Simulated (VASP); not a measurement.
The system is LiScS2.

```
Sc S Li
1.0
     1.84544    1.06547    6.04889
    -1.84544    1.06547    6.04889
     0.00000   -2.13093    6.04889
Sc S Li
1 2 1
Direct
  0.50000 0.50000 0.50000
  0.24722 0.24722 0.24722
  0.75278 0.75278 0.75278
  0.00000 0.00000 0.00000
```

The cell comes from a database or a generator and needn't be the stable form of this composition.

| Property | Result |
| --- | --- |
| Program | VASP 6.6.1 |
| Task | single point |
| Functional | PBE |
| Potentials or basis | VASP PAW PBE potentials, release 64 (Sc_sv, S, Li_sv) |
| Cutoff | 520 eV |
| k mesh | 8 × 8 × 8 |
| Occupations | fermi-dirac, width 0.05 eV |
| Spin | no spin polarisation |

On this cell: largest force 0.011 eV/Å; band gap on the k mesh 1.49 eV, indirect (least direct gap 2.41 eV).

The same run follows on a disturbed copy (atoms moved at random, drawn with an rms of 0.05 Å):

```xyz
4
Lattice="1.8454 1.0655 6.0489 -1.8454 1.0655 6.0489 0.0000 -2.1309 6.0489" Properties=species:S:1:pos:R:3 pbc="T T T"
Sc    0.0261    0.0276    9.0842
S     0.0065    0.0028    4.4873
S     0.0072   -0.0143   13.6548
Li   -0.0179    0.0340    0.0336
```

Task: What changes?

Result: The energy moves by +1.4 meV/atom; largest force 0.179 eV/Å; band gap on the k mesh 1.48 eV, indirect (least direct gap 2.42 eV).

Forces on the atoms (eV/Å):
```
Sc  -0.081 -0.144 -0.069
S    0.041  0.043  0.032
S    0.017  0.135  0.070
Li   0.023 -0.034 -0.033
```

A k mesh can miss the band edges.

Cost: of two timed runs behind this (PBE single point; inputs of 4 atoms), the shorter took 3.3 min of wall time and the longer 14 min, on one MPI rank of Intel Xeon Platinum 8488C (Sapphire Rapids). Launch command: `mpirun -np 1 vasp_std > vasp.out`. The hosts were shared with other jobs, which can slow a run.
